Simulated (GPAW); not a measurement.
# MnPt3 (Pm-3m) in GPAW: a series of runs

Runs on MnPt3. Level: PBEsol. Tasks: band structure.

All numbers are computed with GPAW 26.7.0; they aren't measurements. Logs are shortened: lines on timing, memory, paths and dates and some standing lists are left out, and cuts for length are marked. The log counts tension as positive stress, the text compression.

## Step 1: The crystal as given

The structure is cubic, space group Pm-3m (No. 221). Conventional cell: a = 3.900 Å, b = 3.900 Å, c = 3.900 Å, α = 90.00°, β = 90.00°, γ = 90.00°. Pt (site symmetry 4/mmm) has 8 Pt at 2.76 Å and 4 Mn at 2.76 Å as nearest neighbours. Mn (site symmetry m-3m) is surrounded by 12 Pt at 2.76 Å.

## Step 2: Band structure, PBEsol, collinear spin, ferromagnetic start

Contents of run.py:

```python
from ase import Atoms
from ase.dft.bandgap import bandgap
from ase.io import write
from ase.units import GPa
from gpaw import GPAW, PW, setup_paths

setup_paths.insert(0, '.')

atoms = Atoms(['Pt', 'Pt', 'Pt', 'Mn'],
              cell=[[3.9, 0.0, 0.0],
                    [0.0, 3.9, 0.0],
                    [0.0, 0.0, 3.9]],
              scaled_positions=[[0.5, 0.5, 0.0],
                                [0.5, 0.0, 0.5],
                                [0.0, 0.5, 0.5],
                                [0.0, 0.0, 0.0]],
              pbc=True)
atoms.set_initial_magnetic_moments([0.0, 0.0, 0.0, 4.0])

calc = GPAW(mode=PW(600),
            xc='PBEsol',
            kpts={'size': (7, 7, 7), 'gamma': True},
            occupations={'name': 'fermi-dirac', 'width': 0.05},
            nbands=54,
            convergence={'density': 1e-05, 'energy': 1e-05},
            maxiter=150,
            txt='gpaw.txt')
atoms.calc = calc
energy = atoms.get_potential_energy()
forces = atoms.get_forces()
stress = atoms.get_stress()
calc.write('gs.gpw')
write('result.traj', atoms)
print(f'Energy: {energy:.6f} eV')
print('Forces (eV/A):')
print(forces.round(4))
print('Stress (GPa):', (stress / GPa).round(3))
print('Moments:', calc.get_magnetic_moments().round(3))
print('Fermi level:', round(calc.get_fermi_level(), 4), 'eV')
print(f'Gap: {bandgap(calc)[0]:.4f} eV, direct: {bandgap(calc, direct=True)[0]:.4f} eV')

path = atoms.cell.bandpath('GXMGRX,MR', npoints=80, eps=1e-4)
bs_calc = calc.fixed_density(kpts=path, symmetry='off', nbands=73,
                             convergence={'bands': 'CBM+6.0', 'eigenstates': 1e-6}, txt='bands.txt')
bs = bs_calc.band_structure()
bs.write('bs.json')
print(f'Gap on the path: {bandgap(bs_calc)[0]:.4f} eV')
```

Potentials or basis: PAW data sets generated in the run's folder for this functional, pw.

Command:

```
gpaw-setup -f PBEsol Mn Pt
OMP_NUM_THREADS=1 python run.py
```

gpaw.txt:

```text
__  _  _
 | _ |_)|_||  |
 |__||  | ||/\| - 26.7.0

Input parameters:
  mode=PW(ecut=600.0),
  convergence={'density': 1e-05, 'energy': 1e-05},
  kpts=MonkhorstPack(size=(7, 7, 7), gamma=True),
  maxiter=150,
  nbands=54,
  occupations=Occupations(name='fermi-dirac', width=0.05),
  xc=XC(name='PBEsol')

Diagonalizing LCAO Hamiltonian
Converting LCAO to pw mode
   .---------.
  /|         |
 * |         |
 | |         |
 |Pt         |
 | .--Pt-----.
 |/    Pt   /
 Mn--------*

Atoms  # Å, Bohr magnetons
|   | symbol |        x |        y |        z |    initial magnetic moments |
|---|--------|----------|----------|----------|-----------------------------|
| 0 |     Pt | 1.950000 | 1.950000 | 0.000000 | ( 0.0000,  0.0000,  0.0000) |
| 1 |     Pt | 1.950000 | 0.000000 | 1.950000 | ( 0.0000,  0.0000,  0.0000) |
| 2 |     Pt | 0.000000 | 1.950000 | 1.950000 | ( 0.0000,  0.0000,  0.0000) |
| 3 |     Mn | 0.000000 | 0.000000 | 0.000000 | ( 0.0000,  0.0000,  4.0000) |

Unit cell  # Å
| periodic |        x |        y |        z |  lengths |    angles |
|----------|----------|----------|----------|----------|-----------|
|      yes | 3.900000 | 0.000000 | 0.000000 | 3.900000 | 90.000000 |
|      yes | 0.000000 | 3.900000 | 0.000000 | 3.900000 | 90.000000 |
|      yes | 0.000000 | 0.000000 | 3.900000 | 3.900000 | 90.000000 |

Number of symmetries: 48
Symmetry operations  # r_c * U_cc + t_c -> r_c
|    | kind |            matrix            |
|----|------|------------------------------|
|  0 |  E   |  1, 0, 0,  0, 1, 0,  0, 0, 1 |
|  1 |  σ   |  1, 0, 0,  0, 1, 0,  0, 0,-1 |
|  2 |  σ   |  1, 0, 0,  0, 0, 1,  0, 1, 0 |
|  3 |  C4  |  1, 0, 0,  0, 0, 1,  0,-1, 0 |
|  4 |  C4  |  1, 0, 0,  0, 0,-1,  0, 1, 0 |
|  5 |  σ   |  1, 0, 0,  0, 0,-1,  0,-1, 0 |
|  6 |  σ   |  1, 0, 0,  0,-1, 0,  0, 0, 1 |
|  7 |  C2  |  1, 0, 0,  0,-1, 0,  0, 0,-1 |
|  8 |  σ   |  0, 1, 0,  1, 0, 0,  0, 0, 1 |
|  9 |  C2  |  0, 1, 0,  1, 0, 0,  0, 0,-1 |
| 10 |  C3  |  0, 1, 0,  0, 0, 1,  1, 0, 0 |
| 11 |  S6  |  0, 1, 0,  0, 0, 1, -1, 0, 0 |
| 12 |  S6  |  0, 1, 0,  0, 0,-1,  1, 0, 0 |
| 13 |  C3  |  0, 1, 0,  0, 0,-1, -1, 0, 0 |
| 14 |  C4  |  0, 1, 0, -1, 0, 0,  0, 0, 1 |
| 15 |  S4  |  0, 1, 0, -1, 0, 0,  0, 0,-1 |
| 16 |  C3  |  0, 0, 1,  1, 0, 0,  0, 1, 0 |
| 17 |  S6  |  0, 0, 1,  1, 0, 0,  0,-1, 0 |
| 18 |  σ   |  0, 0, 1,  0, 1, 0,  1, 0, 0 |
| 19 |  C4  |  0, 0, 1,  0, 1, 0, -1, 0, 0 |
| 20 |  C2  |  0, 0, 1,  0,-1, 0,  1, 0, 0 |
| 21 |  S4  |  0, 0, 1,  0,-1, 0, -1, 0, 0 |
| 22 |  S6  |  0, 0, 1, -1, 0, 0,  0, 1, 0 |
| 23 |  C3  |  0, 0, 1, -1, 0, 0,  0,-1, 0 |
| 24 |  S6  |  0, 0,-1,  1, 0, 0,  0, 1, 0 |
| 25 |  C3  |  0, 0,-1,  1, 0, 0,  0,-1, 0 |
| 26 |  C4  |  0, 0,-1,  0, 1, 0,  1, 0, 0 |
| 27 |  σ   |  0, 0,-1,  0, 1, 0, -1, 0, 0 |
| 28 |  S4  |  0, 0,-1,  0,-1, 0,  1, 0, 0 |
| 29 |  C2  |  0, 0,-1,  0,-1, 0, -1, 0, 0 |
| 30 |  C3  |  0, 0,-1, -1, 0, 0,  0, 1, 0 |
| 31 |  S6  |  0, 0,-1, -1, 0, 0,  0,-1, 0 |
| 32 |  C4  |  0,-1, 0,  1, 0, 0,  0, 0, 1 |
| 33 |  S4  |  0,-1, 0,  1, 0, 0,  0, 0,-1 |
| 34 |  S6  |  0,-1, 0,  0, 0, 1,  1, 0, 0 |
| 35 |  C3  |  0,-1, 0,  0, 0, 1, -1, 0, 0 |
| 36 |  C3  |  0,-1, 0,  0, 0,-1,  1, 0, 0 |
| 37 |  S6  |  0,-1, 0,  0, 0,-1, -1, 0, 0 |
| 38 |  σ   |  0,-1, 0, -1, 0, 0,  0, 0, 1 |
| 39 |  C2  |  0,-1, 0, -1, 0, 0,  0, 0,-1 |
| 40 |  σ   | -1, 0, 0,  0, 1, 0,  0, 0, 1 |
| 41 |  C2  | -1, 0, 0,  0, 1, 0,  0, 0,-1 |
| 42 |  C2  | -1, 0, 0,  0, 0, 1,  0, 1, 0 |
| 43 |  S4  | -1, 0, 0,  0, 0, 1,  0,-1, 0 |
| 44 |  S4  | -1, 0, 0,  0, 0,-1,  0, 1, 0 |
| 45 |  C2  | -1, 0, 0,  0, 0,-1,  0,-1, 0 |
| 46 |  C2  | -1, 0, 0,  0,-1, 0,  0, 0, 1 |
| 47 |  i   | -1, 0, 0,  0,-1, 0,  0, 0,-1 |

BZ-sampling:
  Number of BZ points: 343
  Number of IBZ points: 20

  Monkhorst-Pack size: [7, 7, 7]
  Monkhorst-Pack shift: [0, 0, 0]

K-points  # in reciprocal-cell coordinates
|     |                                coordinates |     weight |
|-----|--------------------------------------------|------------|
|   0 | (  0.00000000,   0.00000000,   0.00000000) | 0.00291545 |
|   1 | (  0.14285714,   0.00000000,   0.00000000) | 0.01749271 |
|   2 | (  0.14285714,   0.14285714,   0.00000000) | 0.03498542 |
|   3 | (  0.14285714,   0.14285714,   0.14285714) | 0.02332362 |
|   4 | (  0.28571429,   0.00000000,   0.00000000) | 0.01749271 |
|   5 | (  0.28571429,   0.14285714,   0.00000000) | 0.06997085 |
|   6 | (  0.28571429,   0.14285714,   0.14285714) | 0.06997085 |
|   7 | (  0.28571429,   0.28571429,   0.00000000) | 0.03498542 |
|   8 | (  0.28571429,   0.28571429,   0.14285714) | 0.06997085 |
|   9 | (  0.28571429,   0.28571429,   0.28571429) | 0.02332362 |
| ... |                                            |            |
|  19 | (  0.42857143,   0.42857143,   0.42857143) | 0.02332362 |

Plane wave coefficients: 1991
Cutoff: 600.0 eV

Spin-components: 2 (collinear spins)
Bands:           54
Projectors:      24
Spin-degeneracy: 1
Datatype:        complex128

Parallelization:
  kpt:    1
  domain: 1
  band:   1

Density:
  Valence electrons: 63.0
  Components: 2
  Grid points: [24 24 24]
  Charge: 0.0  # |e|

Potential:
  Grid points: [24 24 24]

species:
  Pt:
    name:    Platinum
    Z:       78.0
    valence: 16
    core:    62
    charge:  0.0  # [|e|]
    compensation charges:
      type: gauss
      rc: 0.41  # [Å]
      lmax: 2
    cutoffs:
      filter: 2.26  # [Å]
      core: 2.26  # [Å]
    projectors
    | kind |    occ | energy [eV] | rcut [Å] |
    |------|--------|-------------|----------|
    |   6s |  1.000 |      -5.666 |    1.307 |
    |   5p |  6.000 |     -56.073 |    1.371 |
    |   6p |  0.000 |      -0.783 |    1.371 |
    |   5d |  9.000 |      -6.179 |    1.307 |
    |    s |        |      21.545 |    1.307 |
    |    d |        |      21.032 |    1.307 |

    Using partial waves for Pt as LCAO basis

  Mn:
    name:    Manganese
    Z:       25.0
    valence: 15
    core:    10
    charge:  0.0  # [|e|]
    compensation charges:
      type: gauss
      rc: 0.38  # [Å]
      lmax: 2
    cutoffs:
      filter: 2.14  # [Å]
      core: 0.86  # [Å]
    projectors
    | kind |    occ | energy [eV] | rcut [Å] |
    |------|--------|-------------|----------|
    |   3s |  2.000 |     -85.624 |    1.275 |
    |   4s |  2.000 |      -5.124 |    1.275 |
    |   3p |  6.000 |     -54.486 |    1.281 |
    |   4p |  0.000 |      -1.348 |    1.281 |
    |   3d |  5.000 |      -6.794 |    1.138 |
    |    d |        |      20.417 |    1.138 |

    Using partial waves for Mn as LCAO basis

Reference energy: -1532190.085682  # eV

eigensolver:
  PPCG
  Converge bands: occupied
  niter=2

density mixing:
  MSR1-Mixer
  Pratt-step length: 0.05
  Maximum mixing coefficient: 0.75
  Old densities: 10
  SVD Regularization: 0.005
  Good broyden scale: 1.0
  Trust region scale: 1.0
  Backstep threshold: 4.0
  History deletion threshold: 6.0
  Fourier metric: weight=20.0, sigma=0.015

occupation numbers:
  Fermi-Dirac:
    width: 0.0500  # eV

poisson solver:
  ecut: 4800.0  # eV

xc functional:
  name: PBEsol with 2 nearest neighbor stencil

convergence criteria:
- Maximum integral of absolute [dens]ity change: 1e-05 electrons / valence electron
- Maximum [total energy] change in last 3 cyles: 1e-05 eV / valence electron
- Maximum integral of absolute [eigenst]ate change: 4e-08 eV^2 / valence electron
maximum number of iterations: 150

SCF iterations
|iter     | |      energy | eigst |  dens |  magmom |
|---------|-|-------------|-------|-------|---------|
|iter:   1| |  -37.297112 | +0.46 |       |  +4.0024|
|iter:   2| |  -34.908258 | -1.55 | -0.84 |  +3.9632|
|iter:   3| |  -34.240128 | -2.74 | -1.16 |  +3.9777|
|iter:   4| |  -33.614364 | -2.43 | -1.29 |  +4.0034|
|iter:   5| |  -33.478841 | -2.80 | -1.58 |  +4.0051|
|iter:   6| |  -33.465559 | -3.67 | -1.91 |  +4.0087|
|iter:   7| |  -33.472572 | -2.97 | -2.00 |  +4.0914|
|iter:   8| |  -33.468168 | -4.28 | -2.34 |  +4.1255|
|iter:   9| |  -33.468129 | -4.89 | -2.70 |  +4.1432|
|iter:  10| |  -33.468572c| -4.66 | -3.03 |  +4.1733|
|iter:  11| |  -33.468633c| -6.40 | -3.42 |  +4.1812|
|iter:  12| |  -33.468662c| -6.40 | -3.84 |  +4.1859|
|iter:  13| |  -33.468666c| -7.14 | -4.35 |  +4.1878|
|iter:  14| |  -33.468666c| -8.09c| -5.00 |  +4.1882|
|iter:  15| |  -33.468666c| -8.76c| -5.81c|  +4.1882|

Converged in 15 steps
Energy contributions relative to reference atoms: (reference = -1532190.085682)

Energy contributions:
  Kinetic:         -24.076039
  Coulomb:          18.178503
  Zero:             -1.486808
  External:          0.000000
  Xc:              -26.071788
  Entropy:          -0.025068
  Spinorbit:         0.000000
  ----------------------------
  Free energy:     -33.481200
  Extrapolated:    -33.468666

dipole moment: (-22.156879, -22.156879, -22.156879)  # |e|*Ang

Total magnetic moment: (0.000000, 0.000000, 4.188239)

Local magnetic moments
|        x |        y |        z |
|----------|----------|----------|
| 0.000000 | 0.000000 | 0.140004 |  # Pt   0
| 0.000000 | 0.000000 | 0.140004 |  # Pt   1
| 0.000000 | 0.000000 | 0.140004 |  # Pt   2
| 0.000000 | 0.000000 | 3.629200 |  # Mn   3

Fermi level: 10.990
Eigenvalues  # (at kpt = [0.000, 0.000, 0.000])
| band index |      eig [eV] | occ [0-1] |      eig [eV] | occ [0-1] |
|------------|---------------|-----------|---------------|-----------|
|          0 |       -69.672 |     1.000 |       -65.637 |     1.000 |
|        ... |               |           |               |           |
|         20 |         7.647 |     1.000 |         8.317 |     1.000 |
|         21 |         7.647 |     1.000 |         8.317 |     1.000 |
|         22 |         7.647 |     1.000 |         8.317 |     1.000 |
|         23 |         9.402 |     1.000 |        10.036 |     1.000 |
|         24 |         9.402 |     1.000 |        10.036 |     1.000 |
|         25 |        10.620 |     0.999 |        11.194 |     0.017 |
|         26 |        10.620 |     0.999 |        11.657 |     0.000 |
|         27 |        10.844 |     0.950 |        11.657 |     0.000 |
|         28 |        10.844 |     0.950 |        11.657 |     0.000 |
|         29 |        10.844 |     0.950 |        12.944 |     0.000 |
|         30 |        11.066 |     0.182 |        12.944 |     0.000 |
|         31 |        11.521 |     0.000 |        12.944 |     0.000 |
|         32 |        11.521 |     0.000 |        13.185 |     0.000 |
|         33 |        11.521 |     0.000 |        13.185 |     0.000 |
|         34 |        12.716 |     0.000 |        13.610 |     0.000 |
|        ... |               |           |               |           |
|         53 |        32.101 |     0.000 |        32.739 |     0.000 |

No gap
No difference between direct/indirect transitions

Forces  # eV/Ang
|        x |        y |        z |
|----------|----------|----------|
| -0.00000 | -0.00000 |  0.00000 |  # Pt   0
| -0.00000 |  0.00000 | -0.00000 |  # Pt   1
|  0.00000 |  0.00000 | -0.00000 |  # Pt   2
|  0.00000 |  0.00000 |  0.00000 |  # Mn   3

Stress tensor  # eV/Ang^3
|         x |         y |        z |
|-----------|-----------|----------|
|  0.028886 | -0.000000 | 0.000000 |
| -0.000000 |  0.028886 | 0.000000 |
|  0.000000 |  0.000000 | 0.028886 |

# Writing to gs.gpw (mode='')
```

Run time: 5.4 min. Hardware: 1 thread of Arm Neoverse V2, shared host; peak memory 0.7 GiB.

What came out:

```yaml
Free_energy: -33.4812 eV
Pressure: -4.6 GPa
Band_gap_along_the_path: none (metal or under the smearing width)
Net_moment: 4.19 μB per cell
Site_moments: Pt +0.14; Mn +3.63 μB
```

Levels at the corners of the path, in eV from the Fermi level:
Spin up:
| point | band 29 | band 30 | band 31 | band 32 | band 33 | band 34 | band 35 | band 36 | band 37 | band 38 |
| --- | --- | --- | --- | --- | --- | --- | --- | --- | --- | --- |
| Γ | -0.15 | -0.15 | 0.08 | 0.53 | 0.53 | 0.53 | 1.73 | 1.73 | 1.73 | 8.45 |
| X | -1.87 | -1.87 | -1.77 | -1.10 | -0.80 | -0.16 | 0.53 | 7.61 | 7.61 | 7.65 |
| M | -2.05 | -1.73 | -1.62 | -1.62 | -1.55 | 0.80 | 1.57 | 1.93 | 1.93 | 10.64 |
| Γ | -0.15 | -0.15 | 0.08 | 0.53 | 0.53 | 0.53 | 1.73 | 1.73 | 1.73 | 8.45 |
| R | -0.40 | -0.40 | -0.40 | -0.36 | -0.35 | -0.35 | 0.08 | 0.08 | 0.08 | 5.37 |
| X | -1.87 | -1.87 | -1.77 | -1.10 | -0.80 | -0.16 | 0.53 | 7.61 | 7.61 | 7.65 |
| M | -2.05 | -1.73 | -1.62 | -1.62 | -1.55 | 0.80 | 1.57 | 1.93 | 1.93 | 10.64 |
| R | -0.40 | -0.40 | -0.40 | -0.36 | -0.35 | -0.35 | 0.08 | 0.08 | 0.08 | 5.37 |
Spin down:
```csv
point,band 27,band 28,band 29,band 30,band 31,band 32
Γ,0.67,0.67,0.67,1.95,1.95,1.95
X,-1.96,-1.81,-0.70,0.67,0.91,0.91
M,-2.43,-1.62,-1.46,-1.22,1.24,1.24
Γ,0.67,0.67,0.67,1.95,1.95,1.95
R,-0.35,-0.35,-0.35,0.21,0.21,0.21
X,-1.96,-1.81,-0.70,0.67,0.91,0.91
M,-2.43,-1.62,-1.46,-1.22,1.24,1.24
R,-0.35,-0.35,-0.35,0.21,0.21,0.21
```

Caveat: spin-orbit coupling is left out, which moves the levels of the heavy elements.

(Continued in part 2 of 2.)
